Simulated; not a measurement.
## Cs$_{3}$Bi$_{2}$Br$_{9}$ at several levels of theory

One geometry, relaxed with PBE, and single points on it; plane waves with PAW potentials, scalar-relativistic unless the row names spin-orbit coupling. No spin polarisation. Meshes are on the primitive cell of 14 atoms. Gaps are the least over mesh and band path; pressure is positive in compression. Smearing is Gaussian, 0.02 eV.

```yaml
crystal:
  lattice:
    - [8.20715, 0.00000, 0.00000]
    - [-4.10357, 7.10760, 0.00000]
    - [0.00000, 0.00000, 10.11829]
  atoms:
    - { symbol: Cs, position: [0.66667, 0.33333, 0.66074] }
    - { symbol: Cs, position: [0.33333, 0.66667, 0.33926] }
    - { symbol: Cs, position: [0.00000, 0.00000, 0.00000] }
    - { symbol: Bi, position: [0.66667, 0.33333, 0.18539] }
    - { symbol: Bi, position: [0.33333, 0.66667, 0.81461] }
    - { symbol: Br, position: [0.50000, 0.50000, 0.00000] }
    - { symbol: Br, position: [0.50000, 0.00000, 0.00000] }
    - { symbol: Br, position: [0.00000, 0.50000, 0.00000] }
    - { symbol: Br, position: [0.34025, 0.17013, 0.33343] }
    - { symbol: Br, position: [0.82987, 0.17013, 0.33343] }
    - { symbol: Br, position: [0.82987, 0.65975, 0.33343] }
    - { symbol: Br, position: [0.17013, 0.34025, 0.66657] }
    - { symbol: Br, position: [0.17013, 0.82987, 0.66657] }
    - { symbol: Br, position: [0.65975, 0.82987, 0.66657] }
```

| level | cutoff (eV) | k mesh | gap (eV) | pressure (GPa) | rough cost with bands (core-min) |
| --- | --- | --- | --- | --- | --- |
| PBE | 420 | 3×3×4 | 2.61 | 0.0 | 5 |

Question: What do r2SCAN, PBEsol give on the same cell?

Answer:
```json
{"level": "r2SCAN", "cutoff (eV)": "500", "k mesh": "3×3×4", "gap (eV)": "2.95", "pressure (GPa)": "-0.8", "rough cost with bands (core-min)": "9"}
{"level": "PBEsol", "cutoff (eV)": "420", "k mesh": "3×3×4", "gap (eV)": "2.54", "pressure (GPa)": "-1.2", "rough cost with bands (core-min)": "5"}
```

Spin-orbit coupling is left out except in a row that names it, which matters for the bands of heavy elements.

Hardware for the timed runs behind this: 4 threads of Arm Neoverse V1. The hosts were shared with other jobs. The program was a development build.
